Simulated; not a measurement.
A run on SiO₂ that went wrong

The input below was meant for crystalline SiO₂, with LDA, plane waves and PAW.

```yaml
crystal:
  lattice:
    - [-2.37405, 2.37405, 3.744]
    - [2.37405, -2.37405, 3.744]
    - [2.37405, 2.37405, -3.744]
  atoms:
    - { symbol: Si, position: [0.0, 0.0, 0.0] }
    - { symbol: Si, position: [0.75, 0.25, 0.5] }
    - { symbol: O, position: [0.99838, 0.625, 0.87338] }
    - { symbol: O, position: [0.375, 0.24838, 0.37338] }
    - { symbol: O, position: [0.75162, 0.125, 0.12662] }
    - { symbol: O, position: [0.875, 0.00162, 0.62662] }
basis:
  ecutwfc: 420
kpoints:
  mp_grid: { grid: [8, 8, 8] }
hamiltonian:
  xc: lda
scf:
  occupations: { method: gaussian, width: 0.02 }
  max_iter: 2
  convergence: { accept_max_iter: true }
  initial_density: { chi_scale: 0, normalization: atom }
output:
  forces: true
  stress: true
  eigenvalues: true
```

Command:

```bash
dft run input.yaml --threads 1 --pin off --max-ram 2560MiB --backend cpu --events-out ev --progress --plain --runs-dir out
```

The program printed (HF is the Harris–Foulkes energy, dr2 the density residual in eV):

```text
Warning: output.stress: scf.convergence.accept_max_iter lets an SCF close with its threshold on dr2 unmet. What such a close leaves in the stress no threshold then bounds, and a free energy that looks settled does not show it. To mend it, remove scf.convergence.accept_max_iter
Pseudopotential: Si, paw, valence charge 4, recommended cutoff 420 eV (normal)
Pseudopotential: O, paw, valence charge 6, recommended cutoff 420 eV (normal)
Crystal: 6 atoms, lattice volume = 84.406 Å³
Basis set: ecut = 420 eV, 1637 PW (Γ)
Bands: 22, of which v1, the nominal top of the filled ones, is band 16 counted from 1 (15 counted from 0)
Symmetry: 8 space group operations
Space group: I-42d (ITA 122), of the structure as read, at distance tolerance 4.4e-5 Å
k-points: 59 of 512 (time reversal used)
PAW frozen core: Si, regenerated for the run's functional, and the local potential with it (the file was generated under x = pbe(κ = 0.804, μ = 0.2195), c = pbe(β = 0.0667))
PAW frozen core: O, regenerated for the run's functional, and the local potential with it (the file was generated under x = pbe(κ = 0.804, μ = 0.2195), c = pbe(β = 0.0667))
Initial density: superposition of atomic densities
SCF iter   1: HF=-3451.158908 eV  Δρ=1.53e-1  dr2=1.80e1
SCF iter   2: F=-3443.992616 eV  HF=-3446.140128 eV  Δρ=8.18e-2  dr2=2.61e0
stopped at the declared iteration budget: scf.max_iter = 2 spent with dr2 = 2.6e0 eV against the standard gate 1.0e-7 eV (scf.convergence.accept_max_iter; the run is reported unconverged — every observable carries the unconverged density's error)
SCF 1 stopped at its iteration budget after 2 iterations (unconverged): F = -3443.992616 eV  dr2 = 2.61e0
SCF stopped at the declared iteration budget after 2 iterations (unconverged)
Free energy (F): -3443.992616 eV
E sigma→0 (E₀):  -3443.992616 eV
Fermi energy:    4.114018 eV
--- Forces (eV/Å), atoms counted from 1 ---
  atom   1  Si     0.00000000    -0.00000000     0.00000000
  atom   2  Si    -0.00000000     0.00000000     0.00000000
  atom   3  O     -0.00000000     0.07874345    -0.00000000
  atom   4  O      0.07874345     0.00000000     0.00000000
  atom   5  O     -0.00000000    -0.07874345     0.00000000
  atom   6  O     -0.07874345     0.00000000     0.00000000
--- Stress (GPa, compression-positive) ---
        0.812860      -0.000000      -0.000000
        0.000000       0.812860       0.000000
       -0.000000       0.000000      -1.325226
  P = ⅓ Tr σ = 0.1002 GPa (1.002 kbar)
```

Task: What is wrong, and how is it cured?

Result: The fault is an unconverged density accepted at the iteration limit. The numbers come from a density that isn't self-consistent. The cure is a higher limit and no acceptance.

The change to the input (which also takes the starting density of the reference run):

```diff
 scf:
-  max_iter: 2
-  convergence: { accept_max_iter: true }
-  initial_density: { chi_scale: 0, normalization: atom }
```

The mended run converges, with a pressure of -2.94 GPa, a largest force of 0.288 eV/Å, a gap on the mesh of 5.82 eV.

The mended run took 11 s on 1 thread of Intel(R) Xeon(R) Platinum 8375C CPU @ 2.90GHz (Ice Lake), on a shared host, peak memory 0.4 GiB.

This form isn't the usual stable structure of the compound.